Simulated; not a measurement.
The system is PrMg3.

```
CELL_PARAMETERS angstrom
0.00000 3.70750 3.70750
3.70750 0.00000 3.70750
3.70750 3.70750 0.00000
ATOMIC_POSITIONS crystal
Pr 0.00000 0.00000 0.00000
Mg 0.75000 0.75000 0.75000
Mg 0.25000 0.25000 0.25000
Mg 0.50000 0.50000 0.50000
```

Below is the output of the program for this cell. Logs are shortened: lines on timing, memory, paths and dates and some standing lists are left out, and cuts for length are marked.

```text
Warning: where this run starts from atoms, the 4f shell of Pr (site 0, from 0) starts with a moment of 2.02 μB, by Hund's first rule and in the place of the 2.00 μB that the deck gives it, the electrons of either spin spread evenly over its orbitals. The first iterations hold it so, then one of them chooses the order of the orbitals in the run's own bands; that SCF has its whole band count from the start. To start from spheres of the given moment, with no order chosen, type scf.initial_density.shell_occupations: []
Warning: RAYON_NUM_THREADS=2 ignored (pool sized by the plan → 2); use --threads N
band count auto-derived: 31 (N_el = 43.0; filled up to band 22; 27 by the electrons, moments and atoms)
Engine: dft, aarch64-unknown-linux-gnu
Pseudopotentials: kind: paw
Pseudopotential: Pr, paw, valence charge 13, recommended cutoff 420 eV (normal), Pr.paw
Pseudopotential: Mg, paw, valence charge 10, recommended cutoff 420 eV (normal), Mg.paw
Functional definition: PBE
  parameter kappa = 0.804
  parameter beta = 0.06672455060314922
  exchange = pbe_x(kappa = kappa, mu = beta*pi^2/3)
  correlation = pbe_c(beta = beta)
Crystal: 4 atoms, lattice volume = 101.923 Å³
Basis set: ecut = 420 eV, 1989 PW (Γ), exchange–correlation on 72×72×72 points (8 copies of the dense FFT grid, shifted against one another)
Bands: 31, of which v1, the nominal top of the filled ones, is band 22 counted from 1 (21 counted from 0)
Symmetry: 48 space group operations
Space group: Fm-3m (ITA 225), of the structure as read, at distance tolerance 4.7e-5 Å
Magnetic group: BNS 225.116 (UNI 1618), of the structure as read, at distance tolerance 4.7e-5 Å
k-points: 16 of 216
Non-local potential: Pr, projectors of the file, l = 0: 3, l = 1: 2, l = 2: 2, l = 3: 3
Non-local potential: Mg, projectors of the file, l = 0: 3, l = 1: 2, l = 2: 1
PAW form: soft (Blöchl's): semilocal exchange-correlation on the pseudo side does not see the compensation charge
PAW one-centre angular grid: Pr, 590 points (default); XC on 64 Gauss nodes
PAW one-centre angular grid: Mg, 110 points (default); XC on 64 Gauss nodes
[... 54 lines left out ...]
Absolute magnetization: 2.3801 μB (∫|ρ↑−ρ↓|, with the PAW one-centre terms)
Spin contamination: 0.0997 ħ² per cell (⟨S²⟩ above its minimum at these occupations)
Per-site moments (μB) at R_I (Å): [(2.229988428447922, 1.3244505386189573), (0.0016156782780311352, 1.3244505386189573), (0.0016156782780312354, 1.3244505386189576), (-0.023269352268929167, 1.3244505386189573)]
Free energy (F): -12706.298097 eV
Harris-Foulkes:  -12706.298097 eV  (|F-HF|=8.03e-9)
Internal energy: -12706.244540 eV  (E = F + TS)
E sigma→0 (E₀):  -12706.271318 eV
Entropy (-TS):   -0.053557 eV (-13.389 meV/atom)
Fermi energy:    7.706647 eV
--- Per-component energies (eV) ---
  E_band       = -1079.218802
  E_kinetic    = 563.993932
  E_local      = -5451.796975  (includes V_loc(G=0)·N_el)
  E_nonlocal   = 356.896543
  E_hartree    = 1946.688423
  E_xc         = -306.687054
  E_vxc        = -352.604166  (∫ρ·V_xc dr)
  E_paw        = -6524.337289  (= ΣΔE_a)
  E_vpaw       = -89.087048  (= ΣTr[D̂ρ^β])
  E_aug_tail   = -0.000011  (compensation charges beyond the density's cutoff)
  E_ewald      = -3291.002108
  E_smearing   = -0.053557  (= −TS)
  E_closure    = -0.000000  (closes the sum)
  Σ components = -12706.298097   (vs F -12706.298097, Δ=0.00e0)
--- Forces (eV/Å), atoms counted from 1 ---
  atom   1  Pr    -0.00000000     0.00000000    -0.00000000
  atom   2  Mg    -0.00000000     0.00000000     0.00000000
  atom   3  Mg     0.00000000    -0.00000000    -0.00000000
  atom   4  Mg     0.00000000    -0.00000000     0.00000000
  max |Σ_I F_I| component: 7.55e-29 eV/Å
--- Stress (GPa, compression-positive) ---
        0.352591      -0.000000      -0.000000
       -0.000000       0.352591       0.000000
       -0.000000       0.000000       0.352591
  P = ⅓ Tr σ = 0.3526 GPa (3.526 kbar)
--- Band table (eV; the first three rows and the last of 36) ---
  k-point 0 ↑: bands = ["-67.8742", "-67.8739", "-67.8412", "-34.6303", "-34.6303", "-34.6303", "-34.6289", "-34.6289", "-34.6289", "-34.5922", "-34.5922", "-34.5922", "-28.2537", "-10.3156", "-10.3156", "-10.3156", "1.8510", "7.0016", "7.0016", "7.0016", "7.5968", "7.5968", "7.5968", "8.0361", "8.2059", "8.2059", "8.2059", "8.6121", "8.6121", "10.2049", "10.2049"]
  k-point 1 ↑: bands = ["-67.8742", "-67.8739", "-67.8413", "-34.6306", "-34.6303", "-34.6303", "-34.6290", "-34.6290", "-34.6286", "-34.5923", "-34.5921", "-34.5921", "-28.2533", "-10.3289", "-10.3174", "-10.3174", "2.1268", "6.3616", "7.0564", "7.0564", "7.5900", "7.5917", "7.5917", "8.0931", "8.0931", "8.1146", "8.2461", "8.4974", "8.4974", "9.6792", "10.8939"]
  k-point 2 ↑: bands = ["-67.8741", "-67.8739", "-67.8413", "-34.6305", "-34.6304", "-34.6304", "-34.6291", "-34.6291", "-34.6286", "-34.5925", "-34.5920", "-34.5920", "-28.2524", "-10.3552", "-10.3210", "-10.3210", "2.8961", "5.2344", "6.9619", "6.9619", "7.5332", "7.5332", "7.5695", "8.0427", "8.2478", "8.2478", "8.3351", "8.6819", "8.6819", "9.2054", "10.4089"]
  k-point 17 ↓: bands = ["-67.8748", "-67.8747", "-67.8464", "-34.6336", "-34.6323", "-34.6318", "-34.6299", "-34.6286", "-34.6285", "-34.5985", "-34.5975", "-34.5971", "-27.2362", "-9.5881", "-9.5694", "-9.5605", "4.5529", "5.0628", "5.3587", "6.3761", "8.0831", "9.0981", "9.1734", "9.2052", "9.2743", "9.2810", "9.3806", "9.8005", "9.8298", "9.8445", "9.8681"]
```

Problem. Write the input and the command behind it.

Solution. Single point with PBE, collinear spin, ferromagnetic start. The files as run (others can give the same):

input.yaml
```yaml
crystal:
  lattice:
    - [0.0, 3.7075, 3.7075]
    - [3.7075, 0.0, 3.7075]
    - [3.7075, 3.7075, 0.0]
  atoms:
    - { symbol: Pr, position: [0.0, 0.0, 0.0], spin: 2.0 }
    - { symbol: Mg, position: [0.75, 0.75, 0.75] }
    - { symbol: Mg, position: [0.25, 0.25, 0.25] }
    - { symbol: Mg, position: [0.5, 0.5, 0.5] }
hamiltonian:
  xc: pbe
  pseudopotentials: { kind: paw }
magnetization:
  spin_polarized: true
kpoints:
  mp_grid: { grid: [6, 6, 6] }
scf:
  occupations: { method: fermi_dirac, width: 0.05 }
output:
  forces: true
  stress: true
  eigenvalues: true
```

Potentials or basis: built-in PAW.
Command:
```sh
$ dft run input.yaml --threads 2 --pin off --max-ram 5120MiB --backend cpu --events-out ev --progress --plain --runs-dir out
```

Caveat: the magnetic or orbital state may not be the lowest; spin-orbit coupling is left out, which moves the levels of the heavy elements; without U or exact exchange the f levels are misplaced, which can close gaps and shift moments and volumes.

Cost: the PBE single point behind this (4 atoms in its input) took 31 s on 2 threads of Arm Neoverse N1, with a peak memory of 0.38 GiB. The host was shared, and the program was a development build.
